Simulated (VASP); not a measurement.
# GaAs (Imm2) in VASP: equation of state, part 2 of 2

VASP 6.6.1. The steps go on from the part before.

## 4. Equation of state, PBE, 18.98 Å³/atom (volume scaled by 0.98)

File INCAR:

```
PREC = Accurate
ENCUT = 520
EDIFF = 1E-7
ISMEAR = -1
SIGMA = 0.05
LREAL = F
LASPH = T
NELM = 80
ALGO = Normal
ISIF = 2
LWAVE = F
LCHARG = F
GGA = PE
NBANDS = 16
```

File KPOINTS:

```
Automatic mesh
0
Gamma
  10 10 10
```

File POSCAR:

```
GaAs
1.0
   -2.4614182908      2.6140410249      1.4748673776
    2.4614182908     -2.6140410249      1.4748673776
    2.4614182908      2.6140410249     -1.4748673776
As Ga
1 1
Direct
    0.9524160000      0.9524160000      0.0000000000
    0.6020630000      0.1020630000      0.5000000000
```

Potentials or basis: VASP PAW PBE potentials, release 64 (As, Ga_d).

The run is started by

```
$ cat potpaw_PBE.64/As/POTCAR potpaw_PBE.64/Ga_d/POTCAR > POTCAR
$ mpirun -np 1 vasp_std > vasp.out
```

OUTCAR:

```text
PREC = Accurate
   ENCUT = 520
   EDIFF = 1E-7
   ISMEAR = -1
   LREAL = F
   LASPH = T
   NELM = 80
   ISIF = 2
   GGA = PE

 Found    171 irreducible k-points:

 Following reciprocal coordinates:
            Coordinates               Weight
  0.000000  0.000000  0.000000      1.000000
  0.100000  0.000000 -0.000000      4.000000
  0.200000  0.000000 -0.000000      4.000000
  0.300000  0.000000 -0.000000      4.000000
  0.400000  0.000000 -0.000000      4.000000
  0.500000  0.000000 -0.000000      2.000000
   k-points           NKPTS =    171   k-points in BZ     NKDIM =    171   number of bands    NBANDS=     16
   number of dos      NEDOS =    301   number of ions     NIONS =      2
   total plane-waves  NPLWV =  27000
   dimension x,y,z NGX =    30 NGY =   30 NGZ =   30
   dimension x,y,z NGXF=    60 NGYF=   60 NGZF=   60
   ions per type =               1   1
   NGX,Y,Z   is equivalent  to a cutoff of  12.85, 12.85, 12.85 a.u.
   NGXF,Y,Z  is equivalent  to a cutoff of  25.70, 25.70, 25.70 a.u.
 SYSTEM =  unknown system
   PREC   = accura    normal or accurate (medium, high low for compatibility)
   ISTART =      0    job   : 0-new  1-cont  2-samecut
   ICHARG =      2    charge: 1-file 2-atom 10-const
   ISPIN  =      1    spin polarized calculation?
   LNONCOLLINEAR =      F non collinear calculations
   LSORBIT =      F    spin-orbit coupling
   LASPH  =      T    aspherical Exc in radial PAW
   ENCUT  =  520.0 eV  38.22 Ry    6.18 a.u.   7.22  7.22  7.22*2*pi/ulx,y,z
   NELM   =     80;   NELMIN=  2; NELMDL= -5     # of ELM steps
   EDIFF  = 0.1E-06   stopping-criterion for ELM
   LREAL  =      F    real-space projection
   EDIFFG = 0.1E-05   stopping-criterion for IOM
   NSW    =      0    number of steps for IOM
   IBRION =     -1    ionic relax: 0-MD 1-quasi-New 2-CG
   NFREE  =      0    steps in history (QN), initial steepest desc. (CG)
   ISIF   =      2    stress and relaxation
   ISYM   =      2    0-nonsym 1-usesym 2-fastsym
   POTIM  = 0.5000    time-step for ionic-motion
   TEBEG  =    0.0;   TEEND  =   0.0 temperature during run
   PSTRESS=    0.0 pullay stress
   NELECT =      18.0000    total number of electrons
   NUPDOWN=      -1.0000    fix difference up-down
   EMIN   =  10.00;   EMAX   =-10.00  energy-range for DOS
   EFERMI =   0.00;   METHOD = LEGACY
   ISMEAR =    -1;   SIGMA  =   0.05  broadening in eV -4-tet -1-fermi 0-gaus
   EFERMI_NEDOS =   21; number of points for ismear=-14 and -15
   IALGO  =     38    algorithm
   IMIX   =      4    mixing-type and parameters
     AMIX     =   0.40;   BMIX     =  1.00
     AMIX_MAG =   1.60;   BMIX_MAG =  1.00
  volume/ion in A,a.u.               =      18.98       128.08
  Fermi-wavevector in a.u.,A,eV,Ry     =   1.276621  2.412464 22.174256  1.629762
  Thomas-Fermi vector in A             =   2.409267
   LORBIT       =      0    0 simple, 1 ext, 2 COOP (PROOUT), +10 PAW based schemes
   GGA     = PE    functional components
   LHFCALC =     F    Hartree Fock is set to
   AEXX    =    0.0000 exact exchange contribution
   IVDW    =     0    specifies the selected vdW correction
   LEPSILON=     F    determine dielectric tensor
   LRPA    =     F    only Hartree local field effects (RPA)
 non-spin polarized calculation
  energy-cutoff  :      520.00
  volume of cell :       37.96
 maximum number of plane-waves:      1039
 NGX is ok and might be reduce to    30
   NGX = 15   NGY = 15   NGZ = 15

 number of electron      18.0000010 magnetization

 Free energy of the ion-electron system (eV)
  ---------------------------------------------------
  ext. energy  EPLUGINS =         0.00000000
  ---------------------------------------------------
  free energy    TOTEN  =        -7.55592443 eV

  energy without entropy =       -7.54644766  energy(sigma->0) =       -7.55118604

 E-fermi :   5.8373     XC(G=0): -10.8017

 val. band max:        5.8362428439   @ k =   0.3000  -0.1000   0.1000
 cond. band min:       5.8384024572   @ k =   0.4000   0.1000  -0.0000
 fundamental gap:      0.0021596133
 Fermi energy:         5.8372896592

 k-point     1 :       0.0000    0.0000    0.0000
  band No.  band energies     occupation
      1      -9.2535      2.00000
      2      -9.1009      2.00000
      3      -9.0914      2.00000
      4      -9.0569      2.00000
      5      -9.0374      2.00000
      6      -7.7314      2.00000
[... 8 lines left out ...]
     15      16.5196      0.00000
     16      17.6620      0.00000

 k-point     2 :       0.1000    0.0000   -0.0000
  band No.  band energies     occupation
      1      -9.2311      2.00000
      2      -9.0969      2.00000
      3      -9.0941      2.00000
      4      -9.0674      2.00000
      5      -9.0468      2.00000
      6      -7.5257      2.00000
[... 8 lines left out ...]
     15      16.3794      0.00000
     16      17.9904      0.00000
[... 45 lines left out ...]
      5      -9.0292      2.00000
      6      -4.7692      2.00000
[... 8 lines left out ...]
     15      15.6367      0.00000
     16      19.5137      0.00000

 k-point     6 :       0.5000    0.0000   -0.0000
  band No.  band energies     occupation
      1      -9.1758      2.00000
      2      -9.1535      2.00000
      3      -9.1115      2.00000
      4      -9.0494      2.00000
      5      -9.0066      2.00000
      6      -4.0465      2.00000
[... 8 lines left out ...]
     15      17.2890      0.00000
     16      18.1906      0.00000

 [... further k-points ...]
[... 5 lines left out ...]
  --------------------------------------------------------------------------------------
  -------------------------------------------------------------------------------------
  Total        0.5032578      0.1440644      0.3434407      0.0000000      0.0000000      0.0000000
  in kB       21.2417491      6.0807402     14.4961116      0.0000000      0.0000000      0.0000000
  external PRESSURE =      13.9395336 kB  Pullay stress =       0.0000000 kB

 VOLUME and BASIS-vectors are now :
 -----------------------------------------------------------------------------
  energy-cutoff  :      520.00
  volume of cell :       37.96
      direct lattice vectors                 reciprocal lattice vectors
    -2.461418291  2.614041025  1.474867378     0.000000000  0.191274733  0.339013533
     2.461418291 -2.614041025  1.474867378     0.203134917  0.000000000  0.339013533
     2.461418291  2.614041025 -1.474867378     0.203134917  0.191274733  0.000000000

 POSITION                                       TOTAL-FORCE (eV/Angst)
 -----------------------------------------------------------------------------------
      0.00000      0.00000      2.80937         0.000000     -0.000000     -0.010436
      0.00000      2.61404      0.30106        -0.000000      0.000000      0.010436
 -----------------------------------------------------------------------------------
    total drift:                               -0.000000      0.000001      0.000417

  FREE ENERGIE OF THE ION-ELECTRON SYSTEM (eV)
  ---------------------------------------------------
  free  energy   TOTEN  =        -7.5559244276 eV

  energy  without entropy=       -7.5464476573  energy(sigma->0) =       -7.55118604
```

OSZICAR:

```text
N       E                     dE             d eps       ncg     rms          rms(c)
DAV:   1     0.809470148671E+02    0.80947E+02   -0.88843E+03  5512   0.171E+03
DAV:   2    -0.188305517231E+01   -0.82830E+02   -0.79361E+02  6304   0.326E+02
DAV:   3    -0.754416233663E+01   -0.56611E+01   -0.56280E+01  6576   0.619E+01
DAV:   4    -0.761713607910E+01   -0.72974E-01   -0.72962E-01  6664   0.765E+00
DAV:   5    -0.761800875616E+01   -0.87268E-03   -0.87265E-03  6840   0.782E-01    0.226E+00
DAV:   6    -0.756104775901E+01    0.56961E-01   -0.10691E-01  7520   0.601E+00    0.131E+00
DAV:   7    -0.755636970730E+01    0.46781E-02   -0.16711E-02  8072   0.105E+00    0.482E-01
DAV:   8    -0.755589352640E+01    0.47618E-03   -0.25153E-03  6728   0.527E-01    0.540E-02
DAV:   9    -0.755592878851E+01   -0.35262E-04   -0.21258E-04  7296   0.193E-01    0.386E-02
DAV:  10    -0.755592441174E+01    0.43768E-05   -0.12164E-05  6904   0.358E-02    0.136E-02
DAV:  11    -0.755592489678E+01   -0.48503E-06   -0.36872E-06  7632   0.294E-02    0.351E-03
DAV:  12    -0.755592460152E+01    0.29525E-06   -0.29335E-07  6144   0.581E-03    0.157E-03
DAV:  13    -0.755592442135E+01    0.18017E-06   -0.31838E-08  4128   0.158E-03    0.193E-04
DAV:  14    -0.755592442761E+01   -0.62578E-08   -0.44163E-09  3312   0.757E-04
   1 F= -.75559244E+01 E0= -.75511860E+01  d E =-.947677E-02
```

stdout:

```text
POSCAR found type information on POSCAR AsGa
 POSCAR found :  2 types and       2 ions
 scaLAPACK will be used
 LDA part: xc-table for (Slater+PW92), standard interpolation
 POSCAR, INCAR and KPOINTS ok, starting setup
 FFT: planning ... GRIDC
 FFT: planning ... GRID_SOFT
 FFT: planning ... GRID
 WAVECAR not read
 entering main loop
```

Wall time 1.9 min (1 thread of Intel Xeon Platinum 8488C (Sapphire Rapids), shared host); peak memory 0.25 GiB.

What came out:

```yaml
Free_energy: -7.5559 eV
Pressure: 1.4 GPa
Largest_force: 0.010 eV/Å
Band_gap_on_the_k_mesh: none (metal or under the smearing width)
```

## 5. Equation of state, PBE, 19.75 Å³/atom (volume scaled by 1.02)

INCAR: that of step 4 with these lines changed.

```diff
@@ -7,3 +7,3 @@
 LASPH = T
-NELM = 80
+NELM = 100
 ALGO = Normal
```

KPOINTS is that of step 4.

File POSCAR:

```
GaAs
1.0
   -2.4944614054      2.6491330112      1.4946666177
    2.4944614054     -2.6491330112      1.4946666177
    2.4944614054      2.6491330112     -1.4946666177
As Ga
1 1
Direct
    0.9524160000      0.9524160000      0.0000000000
    0.6020630000      0.1020630000      0.5000000000
```

The run is started by

```
$ cat potpaw_PBE.64/As/POTCAR potpaw_PBE.64/Ga_d/POTCAR > POTCAR
$ mpirun -np 1 vasp_std > vasp.out
```

Run time: 91 s. Hardware: 1 thread of Intel Xeon Platinum 8488C (Sapphire Rapids), shared host; peak memory 0.25 GiB.

Results (log left out):

- Free energy: -7.5564 eV
- Pressure: -1.2 GPa
- Largest force: 0.016 eV/Å
- Band gap on the k mesh: none (metal or under the smearing width)

## 6. Equation of state, PBE, 20.14 Å³/atom (volume scaled by 1.04)

File INCAR:

```
PREC = Accurate ; ENCUT = 520
EDIFF = 1E-7 ; ISMEAR = -1
SIGMA = 0.05 ; LREAL = False
LASPH = True ; NELM = 80
ALGO = Normal ; ISIF = 2
LWAVE = False ; LCHARG = False
GGA = PE ; NBANDS = 16
```

File KPOINTS:

```
regular mesh
0
Gamma
  10 10 10
```

File POSCAR:

```
GaAs
1.0
   -2.5106596606      2.6663356557      1.5043725171
    2.5106596606     -2.6663356557      1.5043725171
    2.5106596606      2.6663356557     -1.5043725171
As Ga
1 1
Direct
    0.9524160000      0.9524160000      0.0000000000
    0.6020630000      0.1020630000      0.5000000000
```

Potentials or basis: VASP PAW PBE potentials, release 64 (As, Ga_d).

The run is started by

```
$ cat potpaw_PBE.64/As/POTCAR potpaw_PBE.64/Ga_d/POTCAR > POTCAR
$ mpirun -np 1 vasp_std > vasp.out
```

Wall time 1.8 min (1 thread of Intel Xeon Platinum 8488C (Sapphire Rapids), shared host); peak memory 0.25 GiB.

The run converged. Its results:

* Free energy: -7.5478 eV
* Pressure: -2.3 GPa
* Largest force: 0.018 eV/Å
* Band gap on the k mesh: none (metal or under the smearing width)

## 7. Equation of state, PBE, 20.53 Å³/atom (volume scaled by 1.06)

File INCAR:

```
SYSTEM = GaAs
  ALGO = Normal
  EDIFF = 1E-7
  ENCUT = 520
  GGA = PE
  ISIF = 2
  ISMEAR = -1
  LASPH = .True.
  LCHARG = .False.
  LREAL = .False.
  LWAVE = .False.
  NBANDS = 16
  NELM = 60
  PREC = Accurate
  SIGMA = 0.05
```

File KPOINTS:

```
k-points
0
Gamma
  10 10 10
  0 0 0
```

File POSCAR:

```
GaAs
1.0
   -2.5266515546      2.6833191432      1.5139547660
    2.5266515546     -2.6833191432      1.5139547660
    2.5266515546      2.6833191432     -1.5139547660
As Ga
1 1
Direct
    0.9524160000      0.9524160000      0.0000000000
    0.6020630000      0.1020630000      0.5000000000
```

The run is started by

```
$ cat potpaw_PBE.64/As/POTCAR potpaw_PBE.64/Ga_d/POTCAR > POTCAR
$ mpirun -np 1 vasp_std > vasp.out
```

Run time: 1.9 min. Hardware: 1 thread of Intel Xeon Platinum 8488C (Sapphire Rapids), shared host; peak memory 0.25 GiB.

Results (log left out):

```
Free energy            : -7.5342 eV
Pressure               : -3.3 GPa
Largest force          : 0.020 eV/Å
Band gap on the k mesh : none (metal or under the smearing width)
```

## 8. Equation of state, PBE

Potentials or basis: VASP PAW PBE potentials, release 64 (As, Ga_d).

This step only gathers the single runs of the series.

Results:

```
Equilibrium volume                        : 19.37 Å³/atom
Bulk modulus at fixed shape and positions : 65 GPa
Pressure derivative of the bulk modulus   : 4.4
```

Energy against volume, from the lowest point:
```csv
volume (Å³/atom),energy (meV/atom)
18.205,15.94
18.592,6.87
18.979,1.68
19.367,0.00
19.754,1.47
20.141,5.75
20.529,12.54
```

Caveat: the cell was scaled at fixed shape and fractional positions, which overstates the stiffness of a crystal with free parameters, most of all of layers and chains.
